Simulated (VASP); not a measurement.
Here is a VASP 6.6.1 calculation.

POSCAR

```
TaC
1.0
    0.0000000000      2.2230000000      2.2230000000
    2.2230000000      0.0000000000      2.2230000000
    2.2230000000      2.2230000000      0.0000000000
Ta C
1 1
Direct
    0.0000000000      0.0000000000      0.0000000000
    0.5000000000      0.5000000000      0.5000000000
```

The input INCAR.step1:

```
PREC     = Accurate       # precision mode
ENCUT    = 600            # plane-wave cutoff, eV
EDIFF    = 1E-8           # SCF threshold, eV
ISMEAR   = 0              # smearing method
SIGMA    = 0.02           # smearing width, eV
LREAL    = F              # projectors in reciprocal space
LASPH    = T              # aspherical terms in the spheres
NELM     = 80             # most SCF steps
ALGO     = Normal         # electronic algorithm
ISIF     = 3              # what is computed and relaxed
LWAVE    = F              # write WAVECAR
LCHARG   = F              # write CHGCAR
GGA      = PE             # functional
IBRION   = 2              # ionic algorithm
NSW      = 40             # ionic steps
EDIFFG   = -0.002         # ionic threshold
```

File INCAR.step2:

```
PREC     = Accurate       # precision mode
ENCUT    = 600            # plane-wave cutoff, eV
EDIFF    = 1E-8           # SCF threshold, eV
ISMEAR   = 0              # smearing method
SIGMA    = 0.02           # smearing width, eV
LREAL    = F              # projectors in reciprocal space
LASPH    = T              # aspherical terms in the spheres
NELM     = 80             # most SCF steps
ALGO     = Normal         # electronic algorithm
ISIF     = 3              # what is computed and relaxed
LWAVE    = F              # write WAVECAR
LCHARG   = F              # write CHGCAR
GGA      = PE             # functional
IBRION   = 6              # ionic algorithm
NFREE    = 2            
POTIM    = 0.015          # step
NSW      = 1              # ionic steps
```

The input KPOINTS:

```
Automatic mesh
0
Gamma
  7 7 7
```

Potentials or basis: VASP PAW PBE potentials, release 64 (Ta_pv, C).

Run with:

```console
$ cat potpaw_PBE.64/Ta_pv/POTCAR potpaw_PBE.64/C/POTCAR > POTCAR
$ cp INCAR.step1 INCAR
$ mpirun -np 1 vasp_std > vasp.out
$ cp CONTCAR POSCAR
$ cp INCAR.step2 INCAR
$ mpirun -np 1 vasp_std > vasp.out
```

(1) Predict the elastic constants C11, C12, C44.

(2) What does it give for the Voigt bulk modulus?

(3) Predict the relaxed volume.

(4) Predict the relaxed cell.

(5) Predict the highest phonon frequency at Γ, LO-TO splitting left out.

## Answers

(1) 719, 130, 131 GPa.

(2) 326 GPa.

(3) 11.22 Å³/atom.

(4) a = 3.166 Å, b = 3.166 Å, c = 3.166 Å, α = 60.00°, β = 60.00°, γ = 60.00°.

(5) 541 cm⁻¹.

Run time: the PBE elastic-constant run behind this (2 atoms in its input) needed 3 min of wall time on one MPI rank of Intel Xeon Platinum 8559C (Emerald Rapids). The host was shared with other jobs, which can slow a run.
